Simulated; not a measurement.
TiPd:

```xyz
2
Lattice="2.8147 0.0000 0.0000 0.0000 2.8147 0.0000 0.0000 0.0000 3.8658" Properties=species:S:1:pos:R:3 pbc="T T T"
Pd    1.4074    1.4074    1.9329
Ti    0.0000    0.0000    0.0000
```

The cell comes from a database or a generator and needn't be the stable form of this composition.

| Property | Result |
| --- | --- |
| Program | unnamed code |
| Task | relaxation of cell and atoms |
| Functional | PBEsol |
| Potentials or basis | built-in PAW |
| Cutoff | 420 eV (not typed: the program's choice for these potentials) |
| k mesh | 9 × 9 × 7 |
| Occupations | fermi-dirac, width 0.05 eV |
| Spin | no spin polarisation |

At the start: volume 15.31 Å³/atom.

**Question.** How do energy, volume and symmetry change on relaxing?

**Answer.** It ends after 5 steps and the volume is 14.95 Å³/atom (-2.3 %); space group P4/mmm (No. 123, to 0.05 Å).

The path:
| step | energy change (eV) | largest force (eV/Å) | volume (Å³) |
| --- | --- | --- | --- |
| 1 | 0.0000 | 0.0000 | 30.63 |
| 2 | -0.0026 | 0.0000 | 29.31 |
| 3 | -0.0095 | 0.0000 | 29.93 |
| 4 | -0.0095 | 0.0000 | 29.91 |
| 5 | -0.0094 | 0.0000 | 29.91 |

Final structure:
```yaml
crystal:
  lattice:
    - [2.79649, 0.00000, 0.00000]
    - [0.00000, 2.79649, 0.00000]
    - [0.00000, 0.00000, 3.82449]
  atoms:
    - { symbol: Pd, position: [0.50000, 0.50000, 0.50000] }
    - { symbol: Ti, position: [0.00000, 0.00000, 0.00000] }
```

Caveat: the plane-wave basis is chosen anew once the cell has moved, so the energies of steps on either side of that aren't comparable; the PAW data sets come from PBE, with cores solved anew for the run's functional, which leaves a small shift of forces and pressure.

The PBEsol cell relaxation behind this (2 atoms in its input) took 5.8 s of wall time on 2 threads of Arm Neoverse V1, with a peak memory of 0.33 GiB. Launch command: `dft run input.yaml --threads 2 --pin off --max-ram 5632MiB --backend cpu --events-out ev --progress --plain --runs-dir out`. The host was shared, so the time is rough. The program was a development build.
